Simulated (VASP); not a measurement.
A run of VASP 6.6.1:

File INCAR:

```
SYSTEM = GaAs
PREC = Accurate
ENCUT = 600
EDIFF = 1E-7
ISMEAR = 0
SIGMA = 0.1
LREAL = .FALSE.
LASPH = .TRUE.
NELM = 100
ALGO = Normal
ISIF = 3
LWAVE = .FALSE.
LCHARG = .FALSE.
GGA = PE
IBRION = 2
NSW = 90
EDIFFG = -0.005
```

KPOINTS

```
regular mesh
0
G
  12 12 6
  0 0 0
```

Contents of POSCAR:

```
GaAs
1.0
    3.9935904400      0.0000000000      0.0000000000
   -1.9967952200      3.4585507800      0.0000000000
    0.0000000000      0.0000000000      6.5861091900
Ga As
2 2
Direct
    0.3333333300      0.6666666700      0.9999841000
    0.6666666700      0.3333333300      0.4999841000
    0.3333333300      0.6666666700      0.3740159000
    0.6666666700      0.3333333300      0.8740159000
```

Potentials or basis: VASP PAW PBE potentials, release 64 (Ga_d, As).

Run with:

```bash
$ cat potpaw_PBE.64/Ga_d/POTCAR potpaw_PBE.64/As/POTCAR > POTCAR
$ mpirun -np 1 vasp_std > vasp.out
```

Hardware: 1 thread of Intel(R) Xeon(R) 6975P-C (Granite Rapids), with other jobs on the host.

Task: Estimate the wall time of this run.

Result: Wall time 4.6 min on 1 thread of Intel(R) Xeon(R) 6975P-C (Granite Rapids), on a shared host, peak memory 0.35 GiB. Counts: scf iterations 64, k points 76, ion steps 8.
